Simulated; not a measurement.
## Calculated ¹⁴N nuclear quadrupole resonance for TaNO

Cell: a COD entry, taken as it stands.

Space group P2_1/c (No. 14); a = 4.9900, b = 5.0500, c = 5.2000 Å, β = 99.80°.

| site | Wyckoff | site symmetry | x | y | z |
| --- | --- | --- | --- | --- | --- |
| Ta | 4e | 1 | 0.2940 | 0.0460 | 0.2150 |
| N | 4e | 1 | 0.4420 | 0.7440 | 0.4810 |
| O | 4e | 1 | 0.0630 | 0.3280 | 0.3460 |

One atom of each set is listed.

Computed with an electronic-structure code: DFT, PBE, plane waves and PAW (field gradients read without the response of the frozen cores, which leaves them typically 4 to 6 % off), scalar-relativistic, 420 eV cutoff, Γ-centred 5×5×5 k-points, Fermi–Dirac smearing 0.02 eV.

¹⁴N: I = 1, Q = 20.44 mb (year-2017 value). Static lattice, zero field.

Q: Predict the zero-field ¹⁴N lines of each site.

A: For I = 1 the lines are ν± = (3/4)|C_Q|(1 ± η/3) and ν₀ = |C_Q|η/2.

```
site  atoms  V_zz (10²¹ V/m²)  C_Q (MHz)     η  line frequencies (MHz)
   N      4              1.07      0.530  0.29    0.0777, 0.359, 0.436
```

At this cell the principal stresses reach 5 GPa in size with PBE, which can matter for small gradients. The largest force is 1.6 eV/Å, so the atoms aren't at the calculated equilibrium and relaxing them would move these values. Without spin–orbit coupling the gradients at and beside Ta can be off by some per cent, at some sites by more.

Time and hardware: the run behind this (12 atoms in its input) took 24 s of wall time on one thread of Intel Xeon Platinum 8175M (Skylake/Cascade Lake), with a peak memory of 0.58 GiB. The command was `dft run input.yaml --threads 1 --pin off --max-ram 3072MiB --backend cpu --events-out ev --progress --plain --runs-dir out`. The host was shared, so the time is rough. The program was a development build.
